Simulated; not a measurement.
## What moves the pressure of InSb?

```
CELL_PARAMETERS angstrom
2.91900 0.00000 0.00000
0.00000 5.61800 0.00000
0.00000 0.00000 3.06600
ATOMIC_POSITIONS crystal
In 0.00000 0.00000 0.00000
Sb 0.00000 0.50000 0.75000
```

Atom numbers follow the list: In1, Sb2.

The cell comes from COD entry 1540804, which wasn't checked; take it as a given geometry. Its inner coordinates are ideal values, not refined ones.

Theory: DFT, PBE, all-electron LAPW, scalar-relativistic.

Sampling and basis: a Γ-centred 14×7×13 k mesh, Fermi–Dirac smearing of 0.08 eV, basis error target 1 meV/atom, no spin polarisation.

Spin–orbit coupling is off unless a change turns it on.

In this reference run the pressure is 9.9 GPa (positive in compression). Each change below is made alone, on the same k mesh, with fractional coordinates held unless an atom is moved; x, y and z are the Cartesian axes.

Problem. One change shifts the pressure by -0.3 GPa. Which?
A. atom 1 (In) moved by (0.0000, 0.0000, 0.0800) Å
B. functional lda
C. no relativity
D. functional pbesol
E. volume scaled by 0.97
F. functional r2scan

Solution. A. The others give: functional lda, -5.4 GPa; volume scaled by 0.97, +2.8 GPa; functional pbesol, -3.5 GPa; no relativity, +1.2 GPa; functional r2scan, -1.3 GPa.

Run times: 7 timed runs behind this (inputs of 2 atoms) took 75 s to 2.2 min of wall time each (median 82 s), on one thread of Arm Neoverse V1 or Intel Xeon Platinum 8488C (Sapphire Rapids), where recorded. Some hosts were shared, so the times are rough. The program was a development build.
